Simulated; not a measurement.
**SiS₂ in 3 structures**

3 cells of SiS₂ were relaxed with r2SCAN+rVV10 in a PAW code. Computed values for non-magnetic cells; some structures come from databases, others from prototypes and may be hypothetical.

- CdI2 type: space group P-3m1 (No. 164), trigonal; conventional cell a = 3.281 Å, c = 5.893 Å, 18.31 Å³ an atom. Around Si lie 6 S at 2.31 Å; around S lie 3 Si at 2.31 Å.
- 3R-MoS2 type: it is trigonal, R3m (No. 160); a = 3.227 Å, c = 18.030 Å in the conventional setting, 18.06 Å³ an atom. Si has 6 S at 2.36 Å; S has 3 Si at 2.36 Å.
- database Ibam (6 atoms): it is orthorhombic, Ibam (No. 72); a = 5.487 Å, b = 9.636 Å, c = 5.523 Å in the conventional setting, 24.34 Å³ an atom. Around Si lie 4 S at 2.13 Å; around S lie 2 Si at 2.13 Å.

Energies are counted from the lowest cell, each relaxed with the functional named (k spacing about 0.3 1/Å); gaps are on the r2SCAN+rVV10 cells (d direct, i indirect).
```csv
structure,space group,volume (Å³/atom),"E, r2SCAN+rVV10 (meV/atom)","E, PBE-D3(BJ) (meV/atom)","E, PBE-D4 (meV/atom)","gap, r2SCAN (eV)","gap, HSE06 (eV)","gap, PBE0 (eV)"
CdI2 type,P-3m1,18.31,91,18,17,"1.73 i ((0, 0.146, -0.073) → (0, 0.484, 0.206))","2.23 i ((0, 0.146, -0.073) → (0, 0.484, 0.206))","2.93 i ((0, 0.146, -0.073) → (0, 0.484, 0.206))"
3R-MoS2 type,R3m,18.06,587,472,473,"0.35 i (T → (0.203, 0.203, -0.312))","0.77 i (T → (0.203, 0.203, -0.312))","1.47 i (T → (0.203, 0.203, -0.312))"
database Ibam (6 atoms),Ibam,24.34,0,0,0,"3.12 i (Σ₀–Γ (0.18) → (0.411, 0.417, -0.417))","3.83 i (Σ₀–Γ (0.18) → (0.411, 0.417, -0.417))","4.57 i (Σ₀–Γ (0.18) → (0.411, 0.417, -0.417))"
```

Among these cells the lowest with r2SCAN+rVV10 is database Ibam (6 atoms), 91 meV an atom below the next, CdI2 type. Other structures, not computed here, could lie lower. PBE-D3(BJ), PBE-D4 agree on the lowest cell. The start from another database entry ended in the same structure as one of these cells.

Against database Ibam (6 atoms) (HSE06 gap 3.83 eV): CdI2 type -1.60 eV at -24.7 % volume; 3R-MoS2 type -3.06 eV at -25.8 % volume.

Where an edge lies off the special points, it is a point of the mesh or the k point where a search put PBE's edge or least direct gap, reused for the other functionals, whose own edges may lie a little apart.

Coordinates of k points refer to the reciprocal vectors of the primitive cell of the runs.

The meshes of the hybrids are coarse, so their gaps aren't converged to the digits shown.

Cost: 27 timed runs behind this (inputs of 3 to 6 atoms) took 2.2 s to 10 min of wall time each (median 32 s), on 2 threads of AMD EPYC 7R13 (Zen 3) or Arm Neoverse V1 (where recorded), plus one NVIDIA H100 GPU for 2 of the runs. Among them: PBE band structure (4 runs), 2.2 to 15 s each on 2 threads; r2SCAN single point (3 runs), 4.5 to 35 s each on 2 threads; PBE-D4 relaxation (3 runs), 6.1 to 31 s each on 2 threads; HSE06 single point (3 runs), 31 s to 10 min each on 2 threads, plus one NVIDIA H100 GPU for one of the runs; PBE0 single point (3 runs), 46 s to 9.2 min each on 2 threads, plus one NVIDIA H100 GPU for one of the runs; r2SCAN+rVV10 relaxation (4 runs), 32 s to 4 min each on 2 threads. This isn't a like-for-like benchmark. Some hosts were shared with other jobs. The program was a development build.
